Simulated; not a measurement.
# Hf2Cu (I4/mmm): settings compared

The runs below take Hf2Cu through band structure, with LDA, PBEsol, r2SCAN.

All numbers are computed with an electronic-structure code; they aren't measurements. Logs are shortened: lines on timing, memory, paths and dates and some standing lists are left out, and cuts for length are marked.

## 1. The crystal as given

Symmetry: I4/mmm, No. 139, tetragonal system. Conventional cell: a = 3.170 Å, b = 3.170 Å, c = 11.133 Å, α = 90.00°, β = 90.00°, γ = 90.00°. Around Hf (site symmetry 4mm) lie 4 Cu at 2.86 Å and 8 Hf at 3.01 to 3.17 Å. Around Cu (site symmetry 4/mmm) lie 8 Hf at 2.86 Å and 4 Cu at 3.17 Å.

## 2. Band structure, LDA

input.yaml reads:

```yaml
crystal:
  lattice:
    - [-1.58475, 1.58475, 5.56665]
    - [1.58475, -1.58475, 5.56665]
    - [1.58475, 1.58475, -5.56665]
  atoms:
    - { symbol: Hf, position: [0.66, 0.66, 0.0] }
    - { symbol: Hf, position: [0.34, 0.34, 0.0] }
    - { symbol: Cu, position: [0.0, 0.0, 0.0] }
hamiltonian:
  xc: lda
  pseudopotentials: { kind: paw }
kpoints:
  mp_grid: { grid: [7, 7, 7] }
  band_path:
    path:
      - [[0.0, 0.0, 0.0], [0.0, 0.0, 0.5], [-0.0405231963, 0.0405231963, 0.5], [-0.2702615981, 0.2702615981, 0.2702615981], [0.0, 0.0, 0.0], [0.5, 0.5, -0.5], [0.2702615981, 0.7297384019, -0.2702615981], [0.0, 0.5, 0.0], [0.25, 0.25, 0.25], [0.5, 0.5, -0.0405231963], [0.5, 0.5, -0.5]]
      - [[0.0, 0.0, 0.5], [0.25, 0.25, 0.25]]
    npoints: 14
scf:
  occupations: { method: fermi_dirac, width: 0.05 }
  n_extra_bands: 7
output:
  forces: true
  stress: true
  eigenvalues: true
  fatbands: true
```

Potentials or basis: built-in PAW.

Launch:

```sh
$ dft run input.yaml --threads 2 --pin off --max-ram 5632MiB --backend cpu --events-out ev --progress --plain --runs-dir out
```

The program printed:

```text
Warning: RAYON_NUM_THREADS=2 ignored (pool sized by the plan → 2); use --threads N
basis.fft_grid_basis auto: the FFT boxes are laid along the combinations [[1, 0, 1], [0, 1, 1], [0, 0, 1]] of the cell's own vectors, 3.170, 3.170 and 6.001 Å long. The dense box has 24×24×45 points. Along the cell's own vectors, as sized, it would have 45×45×45, 3.52 times as many. Of the 16 symmetry operations that the crystal satisfies within crystal.symmetry.tolerance (time reversal apart; of a slab, those that keep its plane) the dense box along the cell's own vectors carries 16, and the one as laid loses 12 of those. basis.fft_grid_basis: typed keeps the cell's own vectors: state it where this run's energies or levels are differenced outside the engine with another run's, or held beside a run that keeps those vectors.
scf.n_extra_bands = 7 over 36 filled bands (N_el = 71.0): the run solves 43 bands
Engine: dft, aarch64-unknown-linux-gnu
Pseudopotentials: kind: paw
Pseudopotential: Hf, paw, valence charge 26, recommended cutoff 420 eV (normal), Hf.paw
Pseudopotential: Cu, paw, valence charge 19, recommended cutoff 420 eV (normal), Cu.paw
Functional definition: SPW92
  exchange = slater_x
  correlation = pw_c
Crystal: 3 atoms, lattice volume = 55.921 Å³
Basis set: ecut = 420 eV, 1087 PW (Γ), FFT grids on a1+a3, a2+a3, a3
Bands: 43, of which v1, the nominal top of the filled ones, is band 36 counted from 1 (35 counted from 0)
Symmetry: 16 space group operations
Space group: I4/mmm (ITA 139), of the structure as read, at distance tolerance 3.8e-5 Å
k-points: 40 of 343
Non-local potential: Hf, projectors of the file, l = 0: 3, l = 1: 2, l = 2: 2, l = 3: 3
Non-local potential: Cu, projectors of the file, l = 0: 3, l = 1: 2, l = 2: 3, l = 3: 1
PAW form: soft (Blöchl's): semilocal exchange-correlation on the pseudo side does not see the compensation charge
PAW frozen core: Hf, regenerated for the run's functional, and the local potential with it (the file was generated under x = pbe(κ = 0.804, μ = 0.2195149727645171), c = pbe(β = 0.06672455060314922))
PAW frozen core: Cu, regenerated for the run's functional, and the local potential with it (the file was generated under x = pbe(κ = 0.804, μ = 0.2195149727645171), c = pbe(β = 0.06672455060314922))
PAW one-centre angular grid: Hf, 590 points (default); XC on 64 Gauss nodes
PAW one-centre angular grid: Cu, 590 points (default); XC on 64 Gauss nodes
Initial density: superposition of atomic densities (neutral atoms: chi_scale 0, normalization atom), corrected by the library's trained network
Initial wavefunctions: pseudopotential atomic-orbital guess
Functional: x = slater, c = lda
SCF iter   1: F=—  HF=-37509.800550 eV  |F-HF|=—  |Δ(HF+E_count)|=         —  Δρ=1.70e-2  dr2=1.31e-1  ethr=1.77e-3  ⟨swp⟩=5.7  Hψ=5458  notcnv=0  defer=6
preconditioner: auto → Kerker (q_TF=auto, 2.839 Å⁻¹)  [metal: Δε(μ)=0.032 eV  Ē_g=15.786 eV  σ=0.050 eV  W_gap=0.16  n_scr=24 (ndim 8)  ℏωp=38.1 eV  f_vac=0.000  D(μ)=1.62/eV (n_scr^D=12)]
SCF iter   2: F=—  HF=-37509.786325 eV  |F-HF|=—  |Δ(HF+E_count)|=   1.42e-2  Δρ=3.76e-3  dr2=1.46e-2  ethr=1.84e-4  ⟨swp⟩=2.0  Hψ=2597  notcnv=0  defer=49
SCF iter   3: F=—  HF=-37509.784704 eV  |F-HF|=—  |Δ(HF+E_count)|=   1.62e-3  Δρ=2.91e-3  dr2=9.15e-3  ethr=2.06e-5  ⟨swp⟩=1.1  Hψ=1668  notcnv=0  defer=49
SCF iter   4: F=—  HF=-37509.783571 eV  |F-HF|=—  |Δ(HF+E_count)|=   1.13e-3  Δρ=6.31e-4  dr2=4.77e-4  ethr=1.29e-5  ⟨swp⟩=2.4  Hψ=2307  notcnv=0  defer=49
SCF iter   5: F=—  HF=-37509.783379 eV  |F-HF|=—  |Δ(HF+E_count)|=   1.92e-4  Δρ=4.24e-4  dr2=1.76e-4  ethr=6.72e-7  ⟨swp⟩=2.6  Hψ=3253  notcnv=0  defer=49
SCF iter   6: F=—  HF=-37509.783327 eV  |F-HF|=—  |Δ(HF+E_count)|=   5.18e-5  Δρ=1.31e-4  dr2=1.85e-5  ethr=2.48e-7  ⟨swp⟩=2.4  Hψ=2382  notcnv=0  defer=49
SCF iter   7: F=—  HF=-37509.783331 eV  |F-HF|=—  |Δ(HF+E_count)|=   3.26e-6  Δρ=3.38e-5  dr2=1.38e-6  ethr=2.61e-8  ⟨swp⟩=2.2  Hψ=2886  notcnv=0  defer=49
SCF iter   8: F=-37509.783330 eV  HF=-37509.783330 eV  |F-HF|=6.43e-8  |Δ(HF+E_count)|=   2.72e-7  Δρ=1.15e-5  dr2=9.14e-8  ethr=1.41e-10  ⟨swp⟩=10.0  Hψ=9908  notcnv=0
SCF 1 converged in 8 iterations: F = -37509.783330 eV  dr2 = 9.14e-8
NSCF: frozen V_eff on 156 k-points
SCF converged after 8 iterations
Free energy (F): -37509.783330 eV
Harris-Foulkes:  -37509.783330 eV  (|F-HF|=6.43e-8)
Internal energy: -37509.768892 eV  (E = F + TS)
E sigma→0 (E₀):  -37509.776111 eV
Entropy (-TS):   -0.014439 eV (-4.813 meV/atom)
Fermi energy:    19.129869 eV
--- Per-component energies (eV) ---
  E_band       = -286.559589
  E_kinetic    = 1150.149687
  E_local      = -14155.749226  (includes V_loc(G=0)·N_el)
  E_nonlocal   = -2075.408689
  E_hartree    = 6531.426096
  E_xc         = -684.696640
  E_vxc        = -649.234895  (∫ρ·V_xc dr)
  E_paw        = -14962.086162  (= ΣΔE_a)
  E_vpaw       = 2380.813030  (= ΣTr[D̂ρ^β])
  E_aug_tail   = 0.000200  (compensation charges beyond the density's cutoff)
  E_ewald      = -13318.768303
  E_core_change = 5.364145  (= ΣΔE_core)
  E_smearing   = -0.014439  (= −TS)
  E_closure    = 0.000000  (closes the sum)
  Σ components = -37509.783330   (vs F -37509.783330, Δ=0.00e0)
--- Forces (eV/Å), atoms counted from 1 ---
  atom   1  Hf     0.00000000    -0.00000000    -0.65755147
  atom   2  Hf    -0.00000000    -0.00000000     0.65755147
  atom   3  Cu     0.00000000     0.00000000    -0.00000000
  max |Σ_I F_I| component: 1.11e-16 eV/Å
--- Stress (GPa, compression-positive) ---
       -7.425278       0.000000      -0.000000
        0.000000      -7.425278       0.000000
       -0.000000       0.000000      -6.904050
  P = ⅓ Tr σ = -7.2515 GPa (-72.515 kbar)
--- Band table (eV; the first three rows and the last of 40) ---
  k-point 0: bands = ["-93.1328", "-50.9571", "-50.9571", "-50.8898", "-42.7206", "-42.6388", "-11.6823", "-11.2890", "-11.2890", "-11.0887", "-11.0234", "-11.0234", "7.2729", "7.2872", "7.2872", "7.2892", "7.3030", "7.3075", "7.3083", "7.3083", "7.3284", "7.3336", "7.3336", "7.3479", "7.3479", "7.3538", "11.2251", "15.2024", "15.2823", "15.3231", "15.9366", "15.9366", "16.0897", "17.2275", "18.0932", "19.8388", "21.3278", "21.3278", "22.1704", "22.3363", "22.5197", "22.5197", "23.1655"]
  k-point 1: bands = ["-93.1328", "-50.9577", "-50.9577", "-50.8897", "-42.7054", "-42.6386", "-11.6585", "-11.3843", "-11.3769", "-11.1277", "-11.0827", "-11.0359", "7.2822", "7.2834", "7.2899", "7.2913", "7.3033", "7.3057", "7.3067", "7.3109", "7.3312", "7.3327", "7.3329", "7.3389", "7.3420", "7.3510", "12.0588", "15.4033", "15.4403", "15.5939", "15.8153", "15.9589", "16.4232", "17.7540", "17.7690", "19.7941", "20.3741", "20.7944", "21.0134", "21.8962", "22.5992", "23.1258", "24.7195"]
  k-point 2: bands = ["-93.1327", "-50.9591", "-50.9591", "-50.8894", "-42.6712", "-42.6382", "-11.6560", "-11.5699", "-11.4505", "-11.2918", "-11.2140", "-11.0599", "7.2858", "7.2927", "7.2931", "7.2939", "7.3028", "7.3086", "7.3122", "7.3132", "7.3178", "7.3309", "7.3335", "7.3363", "7.3408", "7.3411", "13.9585", "15.5162", "15.5974", "15.6198", "15.7667", "15.8312", "17.4961", "17.5570", "18.3957", "19.2259", "19.7112", "20.0805", "21.2286", "21.3746", "22.6767", "23.4637", "25.5528"]
  k-point 39: bands = ["-93.1328", "-50.9578", "-50.9570", "-50.8897", "-42.7106", "-42.6411", "-11.6047", "-11.4231", "-11.2732", "-11.1235", "-11.0881", "-11.0245", "7.2740", "7.2839", "7.2893", "7.2959", "7.2991", "7.3020", "7.3110", "7.3151", "7.3273", "7.3285", "7.3343", "7.3441", "7.3512", "7.3530", "12.9303", "13.4368", "15.1816", "15.2571", "15.9243", "15.9518", "16.0207", "17.7153", "18.2072", "19.8995", "20.2792", "20.7315", "21.8100", "22.4879", "23.7255", "23.7265", "24.8224"]
```

Wall time 7.7 s (2 threads of Arm Neoverse V2, shared host); peak memory 0.43 GiB.

What came out:

```yaml
Free_energy: -37509.7833 eV
Pressure: -7.3 GPa
Largest_force: 0.658 eV/Å
Band_gap_on_the_k_mesh: none (metal or under the smearing width)
```

Forces on the atoms (eV/Å):
```
Hf   0.000  0.000 -0.658
Hf   0.000  0.000  0.658
Cu   0.000  0.000  0.000
```

Stress tensor (GPa, compression positive):
```
-7.43  0.00  0.00
 0.00 -7.43  0.00
 0.00  0.00 -6.90
```

Levels at the corners of the path, in eV from the Fermi level:
```csv
point,band 33,band 34,band 35,band 36,band 37,band 38
Γ,-3.04,-1.90,-1.04,0.71,2.20,2.20
X,-2.24,-2.05,-0.97,-0.81,1.41,1.82
Y,-2.14,-2.07,-1.19,-0.86,1.34,2.00
S,-2.07,-2.04,-0.37,-0.03,0.56,1.31
Γ,-3.04,-1.90,-1.04,0.71,2.20,2.20
Z,-3.04,-1.55,-1.04,0.54,1.40,1.40
S1,-2.07,-2.04,-0.37,-0.03,0.56,1.31
N,-2.32,-1.70,-0.71,0.40,0.91,1.02
P,-2.06,-1.87,-1.87,0.45,0.45,2.32
Y1,-2.14,-2.07,-1.19,-0.86,1.34,2.00
Z,-3.04,-1.55,-1.04,0.54,1.40,1.40
X,-2.24,-2.05,-0.97,-0.81,1.41,1.82
P,-2.06,-1.87,-1.87,0.45,0.45,2.32
```

Caveat: the k mesh is coarse (spacing up to 0.40 Å⁻¹), so the values aren't converged; spin-orbit coupling is left out, which moves the levels of the heavy elements; the PAW data sets come from PBE, with cores solved anew for the run's functional, which leaves a small shift of forces and pressure.

## 3. Band structure, PBEsol

Changes to input.yaml since step 2:

```diff
@@ -10,3 +10,3 @@
 hamiltonian:
-  xc: lda
+  xc: pbesol
   pseudopotentials: { kind: paw }
@@ -26,2 +26,2 @@
   eigenvalues: true
-  fatbands: true
+  fatbands: false
```

Potentials or basis: built-in PAW.

Launch:

```sh
$ dft run input.yaml --threads 2 --pin off --max-ram 5632MiB --backend cpu --events-out ev --progress --plain --runs-dir out
```

The program printed:

```text
Warning: RAYON_NUM_THREADS=2 ignored (pool sized by the plan → 2); use --threads N
basis.fft_grid_basis auto: the FFT boxes are laid along the combinations [[1, 0, 1], [0, 1, 1], [0, 0, 1]] of the cell's own vectors, 3.170, 3.170 and 6.001 Å long. The dense box has 24×24×45 points. Along the cell's own vectors, as sized, it would have 45×45×45, 3.52 times as many. Of the 16 symmetry operations that the crystal satisfies within crystal.symmetry.tolerance (time reversal apart; of a slab, those that keep its plane) the dense box along the cell's own vectors carries 16, and the one as laid loses 12 of those. basis.fft_grid_basis: typed keeps the cell's own vectors: state it where this run's energies or levels are differenced outside the engine with another run's, or held beside a run that keeps those vectors.
scf.n_extra_bands = 7 over 36 filled bands (N_el = 71.0): the run solves 43 bands
[... 3 set-up lines as earlier in the session ...]
[... 55 lines left out ...]
--- Forces (eV/Å), atoms counted from 1 ---
  atom   1  Hf     0.00000000    -0.00000000    -0.70392922
  atom   2  Hf    -0.00000000    -0.00000000     0.70392922
  atom   3  Cu     0.00000000     0.00000000    -0.00000000
  max |Σ_I F_I| component: 2.22e-16 eV/Å
--- Stress (GPa, compression-positive) ---
       -3.212036       0.000000      -0.000000
        0.000000      -3.212036       0.000000
       -0.000000       0.000000      -2.501008
  P = ⅓ Tr σ = -2.9750 GPa (-29.750 kbar)
--- Band table (eV; the first three rows and the last of 40) ---
  k-point 0: bands = ["-93.4441", "-50.9767", "-50.9767", "-50.9060", "-42.4953", "-42.4137", "-11.4596", "-11.0644", "-11.0644", "-10.8664", "-10.7996", "-10.7996", "7.5440", "7.5586", "7.5586", "7.5608", "7.5745", "7.5792", "7.5799", "7.5799", "7.5998", "7.6054", "7.6054", "7.6197", "7.6197", "7.6255", "11.3893", "15.4089", "15.4908", "15.5059", "16.1771", "16.1771", "16.3271", "17.4389", "18.2731", "20.0705", "21.5762", "21.5762", "22.4143", "22.5716", "22.7584", "22.7584", "23.4449"]
  k-point 1: bands = ["-93.4441", "-50.9773", "-50.9773", "-50.9059", "-42.4802", "-42.4135", "-11.4358", "-11.1602", "-11.1523", "-10.9039", "-10.8588", "-10.8131", "7.5534", "7.5548", "7.5614", "7.5627", "7.5750", "7.5772", "7.5784", "7.5825", "7.6029", "7.6042", "7.6046", "7.6107", "7.6138", "7.6227", "12.2222", "15.6259", "15.6517", "15.8059", "16.0537", "16.1950", "16.6182", "17.9587", "17.9607", "20.0108", "20.6115", "21.0173", "21.2585", "22.1466", "22.8441", "23.3763", "24.9814"]
  k-point 2: bands = ["-93.4440", "-50.9787", "-50.9787", "-50.9056", "-42.4460", "-42.4131", "-11.4325", "-11.3454", "-11.2266", "-11.0685", "-10.9900", "-10.8370", "7.5573", "7.5643", "7.5645", "7.5655", "7.5742", "7.5801", "7.5837", "7.5849", "7.5895", "7.6026", "7.6051", "7.6080", "7.6126", "7.6127", "14.1288", "15.7504", "15.8271", "15.8568", "15.9890", "16.0517", "17.6905", "17.7261", "18.5924", "19.4163", "19.9122", "20.3064", "21.4523", "21.6092", "22.9353", "23.7184", "25.8290"]
  k-point 39: bands = ["-93.4441", "-50.9774", "-50.9766", "-50.9060", "-42.4854", "-42.4160", "-11.3819", "-11.1990", "-11.0488", "-10.9009", "-10.8643", "-10.8006", "7.5451", "7.5553", "7.5608", "7.5673", "7.5707", "7.5736", "7.5827", "7.5867", "7.5989", "7.6001", "7.6058", "7.6159", "7.6228", "7.6249", "13.0967", "13.5967", "15.3966", "15.4753", "16.1645", "16.1874", "16.2577", "17.9278", "18.4216", "20.1289", "20.5107", "20.9771", "22.0154", "22.7548", "23.9833", "24.0028", "25.0979"]
```

bands.tsv:

```text
[... 177 lines left out ...]
8.132093	-112.757965	-70.294059	-70.294059	-70.219502	-61.728811	-61.726842	-30.835161	-30.835161	-30.418846	-30.418846	-30.418504	-30.353121	-11.752696	-11.752696	-11.744066	-11.740534	-11.740485	-11.740485	-11.723098	-11.723098	-11.718547	-11.718547	-11.713366	-11.705654	-11.700291	-11.699601	-4.101954	-4.099902	-3.624121	-3.624121	-2.688776	-2.650669	-2.014070	-1.858243	-1.858243	0.425842	0.425842	2.341495	3.404295	4.704042	4.704042	6.725986	6.739192
```

Run time: 5.5 s. Hardware: 2 threads of Arm Neoverse V2, shared host; peak memory 0.44 GiB.

Results:

* Free energy: -37785.2418 eV
* Pressure: -3.0 GPa
* Largest force: 0.704 eV/Å
* Band gap on the k mesh: none (metal or under the smearing width)

Forces in eV/Å, atoms in the order of the input:
```
Hf   0.000  0.000 -0.704
Hf   0.000  0.000  0.704
Cu   0.000  0.000  0.000
```

Levels at the corners of the path, in eV from the Fermi level:
```
point  band 32  band 33  band 34  band 35  band 36  band 37  band 38  band 39
    Γ    -3.14    -2.99    -1.88    -1.04     0.76     2.26     2.26     3.10
    X    -2.69    -2.22    -2.01    -0.99    -0.80     1.35     1.86     3.78
    Y    -2.71    -2.12    -2.03    -1.20    -0.84     1.29     2.03     3.74
    S    -3.20    -2.03    -2.03    -0.37    -0.06     0.56     1.37     1.45
    Γ    -3.14    -2.99    -1.88    -1.04     0.76     2.26     2.26     3.10
    Z    -3.13    -2.98    -1.52    -1.00     0.59     1.46     1.46     3.69
   S1    -3.20    -2.03    -2.03    -0.37    -0.06     0.56     1.37     1.45
    N    -3.19    -2.27    -1.69    -0.70     0.32     0.96     1.05     1.32
    P    -2.65    -2.01    -1.86    -1.86     0.43     0.43     2.34     3.40
   Y1    -2.71    -2.12    -2.03    -1.20    -0.84     1.29     2.03     3.74
    Z    -3.13    -2.98    -1.52    -1.00     0.59     1.46     1.46     3.69
    X    -2.69    -2.22    -2.01    -0.99    -0.80     1.35     1.86     3.78
    P    -2.65    -2.01    -1.86    -1.86     0.43     0.43     2.34     3.40
```

Caveat: the k mesh is coarse (spacing up to 0.40 Å⁻¹), so the values aren't converged; spin-orbit coupling is left out, which moves the levels of the heavy elements; the PAW data sets come from PBE, with cores solved anew for the run's functional, which leaves a small shift of forces and pressure.

## 4. Band structure, r2SCAN

Changes to input.yaml since step 3:

```diff
@@ -10,3 +10,3 @@
 hamiltonian:
-  xc: pbesol
+  xc: r2scan
   pseudopotentials: { kind: paw }
```

Launch:

```sh
$ dft run input.yaml --threads 2 --pin off --max-ram 5632MiB --backend cpu --events-out ev --progress --plain --runs-dir out
```

It took 12 s on 2 threads of Arm Neoverse V2, shared host; peak memory 0.55 GiB.

It converged, with:

| Item | Value |
| --- | --- |
| Free energy | -38097.7870 eV |
| Pressure | 0.1 GPa |
| Largest force | 0.786 eV/Å |
| Band gap on the k mesh | none (metal or under the smearing width) |

Forces on the atoms (eV/Å):
```
Hf   0.000  0.000 -0.786
Hf   0.000  0.000  0.786
Cu   0.000  0.000  0.000
```

Stress tensor (GPa, compression positive):
```
-0.36  0.00  0.00
 0.00 -0.36  0.00
 0.00  0.00  0.95
```

Levels at the corners of the path, in eV from the Fermi level:
```
point  band 33  band 34  band 35  band 36  band 37  band 38  band 39  band 40
    Γ    -3.10    -1.90    -1.16     0.92     2.48     2.48     3.39     3.59
    X    -2.29    -2.08    -1.05    -0.86     1.25     2.08     4.03     5.43
    Y    -2.18    -2.10    -1.25    -0.90     1.19     2.25     3.98     5.25
    S    -2.13    -2.12    -0.39    -0.09     0.58     1.58     1.65     2.04
    Γ    -3.10    -1.90    -1.16     0.92     2.48     2.48     3.39     3.59
    Z    -3.09    -1.55    -1.00     0.76     1.66     1.66     3.91     4.46
   S1    -2.13    -2.12    -0.39    -0.09     0.58     1.58     1.65     2.04
    N    -2.34    -1.78    -0.69     0.14     1.15     1.18     1.54     1.94
    P    -2.08    -1.92    -1.92     0.36     0.36     2.55     3.76     4.93
   Y1    -2.18    -2.10    -1.25    -0.90     1.19     2.25     3.98     5.25
    Z    -3.09    -1.55    -1.00     0.76     1.66     1.66     3.91     4.46
    X    -2.29    -2.08    -1.05    -0.86     1.25     2.08     4.03     5.43
    P    -2.08    -1.92    -1.92     0.36     0.36     2.55     3.76     4.93
```

Caveat: the k mesh is coarse (spacing up to 0.40 Å⁻¹), so the values aren't converged; spin-orbit coupling is left out, which moves the levels of the heavy elements; the PAW data sets come from PBE, with cores solved anew for the run's functional, which leaves a small shift of forces and pressure.

## 5. Overview

| level | cutoff (eV) | gap on the mesh (eV) | pressure (GPa) | largest force (eV/Å) |
| --- | --- | --- | --- | --- |
| LDA | 420 | none | -7.3 | 0.66 |
| PBEsol | 420 | none | -3.0 | 0.70 |
| r2SCAN | 500 | none | 0.1 | 0.79 |

Alike in all rows: task band structure; potentials or basis built-in PAW; no spin polarisation; cell as given; k mesh 7 × 7 × 7; smearing fermi-dirac 0.05 eV; the mesh is coarse, so values aren't converged.

Caveats: all runs use coarse meshes; spin-orbit coupling is left out, which moves the levels of the heavy elements; the PAW data sets come from PBE, with cores solved anew for the run's functional, which leaves a small shift of forces and pressure.

Absolute energies hang on the potentials; compare differences alone.
